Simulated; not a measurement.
# MnAl₂N₃: competing structures

All numbers below come from DFT PBE, scalar-relativistic, plane waves, PAW. All cells share a 420 eV cutoff and Γ-centred k meshes spaced at most about 0.3 Å⁻¹ (about 0.25 or finer for metals, 2π included). Spin is collinear.

Energies over the elements count from the elements' standard structures at the same level (N₂ as a molecule), with no fitted energy shifts.

Temperature and zero-point effects are left out. Only the structures computed here compete, so a lower one can exist. Another magnetic order may lie lower.

Invented guesses and database cells were relaxed alike, and ends that match in structure, energy and magnetic state were merged. ΔE counts from the first row. Coordination counts N atoms around Al and Mn (those within 1.25 times the shortest such distance or 1.15 times the sum of covalent radii). The ends were matched against large subsets of the Crystallography Open Database and the Materials Project, so a missing match doesn't prove that a structure is unreported.

| # | reached from | type and space group | atoms | Å³/atom | coordination | ΔE (meV/atom) | gap on mesh (eV) | moments | in databases |
| --- | --- | --- | --- | --- | --- | --- | --- | --- | --- |
| 1 | a Materials Project cell | Cmc2_1 (No. 36) | 12 | 11.0 | Mn 4, Al 4 | 0 | 0.00 | parallel, 3.1 μB | Materials Project |
| 2 | random cell | P4/mmm (No. 123) | 6 | 9.7 | Mn 4, Al 4 | 792 | 0.00 | opposed, 0.3 μB | no match |
| 3 | random cell | Immm (No. 71) | 6 | 13.1 | Mn 4, Al 1 | 1643 | 0.00 | parallel, 2.0 μB | no match |
| 4 | random cell | P6/mmm (No. 191) | 6 | 14.5 | Mn 6, Al 1 | 1935 | 0.00 | parallel, 0.3 μB | no match |

The lowest: Space group Cmc2_1 (No. 36), orthorhombic, a = 9.649 Å, b = 5.513 Å, c = 4.981 Å. Al is surrounded by 4 N at 1.89–1.93 Å; Mn has 4 N at 1.92–2.03 Å; N on a site of symmetry 1 has 3 Al at 1.89–1.90 Å and 1 Mn at 2.03 Å; N on a site of symmetry m is surrounded by 2 Mn at 1.92–1.98 Å and 2 Al at 1.93 Å. Its energy over the elements is −0.83 eV/atom. It lies below the elements, which doesn't yet make it stable against other compounds or structures. Materials Project cells can be hypothetical, and an observed structure of this formula, if there is one, may be missing.

Space group Cmc2_1 (No. 36). a = 9.649 Å, b = 5.513 Å, c = 4.981 Å, α = 90.00°, β = 90.00°, γ = 90.00°
```csv
atom,site,symmetry,x,y,z
Al,8b,1,0.6701,0.6611,0.4905
Mn,4a,m..,0.0000,0.6570,0.4896
N,8b,1,0.6731,0.6642,0.8717
N,4a,m..,0.0000,0.6862,0.8740
```

The second: Space group P4/mmm (No. 123), tetragonal, a = 3.800 Å, c = 4.051 Å. Al has 2 N at 1.90 Å, 2 N at 2.03 Å, 4 Al at 2.69 Å and 4 Mn at 2.78 Å; around Mn lie 4 N at 1.90 Å and 8 Al at 2.78 Å; N on a site of symmetry mmm is surrounded by 2 Mn at 1.90 Å and 2 Al at 2.03 Å; N on a site of symmetry 4/mmm is surrounded by 4 Al at 1.90 Å. Counting N atoms around Al and Mn, the first and the second both have Mn 4, Al 4. Cells relaxed within their symmetry can be saddle points.

```
CELL_PARAMETERS angstrom
3.80000 0.00000 0.00000
0.00000 3.80000 0.00000
0.00000 0.00000 4.05112
ATOMIC_POSITIONS crystal
Al 0.50000 0.00000 0.50000
Al 0.00000 0.50000 0.50000
Mn 0.00000 0.00000 0.00000
N 0.50000 0.00000 0.00000
N 0.00000 0.50000 0.00000
N 0.50000 0.50000 0.50000
```

Some structure types and database cells were kept out of the candidates from the start, so a known form may be missing.
